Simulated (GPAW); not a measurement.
Wanted: an ASE script for a GPAW 26.7.0 run.

- Task: relaxation of cell and atoms
- Functional: OLYP
- Potentials or basis: PAW data sets generated in the run's folder for this functional
- Cutoff: 600 eV
- Basis: pw
- k mesh: 8 × 8 × 5
- Occupations: fermi-dirac, width 0.05 eV
- Spin: no spin polarisation
- Eigensolver: davidson
- Maxiter: 150
- Optimizer: LBFGS
- Fmax: 0.05 eV/Å
- Max steps: 100
- Convergence: density=1e-06 energy=1e-06 eigenstates=1e-10

Crystal: Os.

```
Os
1.0
     2.73410    0.00000    0.00000
    -1.36705    2.36780    0.00000
     0.00000    0.00000    4.31970
Os
2
Direct
  0.66667 0.33333 0.75000
  0.33333 0.66667 0.25000
```

The input as run:

run.py

```python
from ase.filters import FrechetCellFilter
from ase.io import write
from ase.optimize import LBFGS
from ase.spacegroup import crystal
from gpaw import GPAW, PW, setup_paths

setup_paths.insert(0, '.')

# Os 2c
atoms = crystal(['Os'],
                basis=[[0.6666666667, 0.3333333333, 0.75]],
                spacegroup=194, setting=1,  # P6_3/mmc
                cellpar=[2.7341, 2.7341, 4.3197, 90.0, 90.0, 120.0],
                primitive_cell=True)

calc = GPAW(mode=PW(600),
            xc='GGA_X_OPTX+GGA_C_LYP',
            kpts={'size': (8, 8, 5), 'gamma': True},
            occupations={'name': 'fermi-dirac', 'width': 0.05},
            nbands=27,
            convergence={'density': 1e-06, 'energy': 1e-06, 'eigenstates': 1e-10},
            eigensolver='davidson',
            maxiter=150,
            txt='gpaw.txt')
atoms.calc = calc
opt = LBFGS(FrechetCellFilter(atoms), trajectory='relax.traj', logfile='-')
done = opt.run(fmax=0.05, steps=100)
calc.write('gs.gpw')
write('result.traj', atoms)
print('Converged:', done)
print('Cell:', atoms.cell.cellpar().round(4))
print('Volume:', round(atoms.get_volume(), 4))
print(atoms.get_scaled_positions().round(5))
```

Potentials or basis: PAW data sets generated in the run's folder for this functional, pw.

Run with:

```bash
$ gpaw-setup -f GGA_X_OPTX+GGA_C_LYP Os
$ OMP_NUM_THREADS=1 python run.py
```

Results of the run:

The relaxed volume is 13.90 Å³/atom and the relaxed cell is a = 2.728 Å, b = 2.728 Å, c = 4.312 Å, α = 90.00°, β = 90.00°, γ = 120.00°. The space group after relaxing (to 0.05 Å) is P6_3/mmc (No. 194) and the energy gained by relaxing is 0.6 meV/atom. The ionic steps are 3. The pressure after relaxing is 0.0 GPa and the band gap on the k mesh is none (metal or under the smearing width).

Caveat: the real-space grid changes only in steps as the cell moves.

It took 30 s on 1 thread of AMD EPYC 9R14 (Zen 4), with other jobs on the host, peak memory 0.2 GiB.
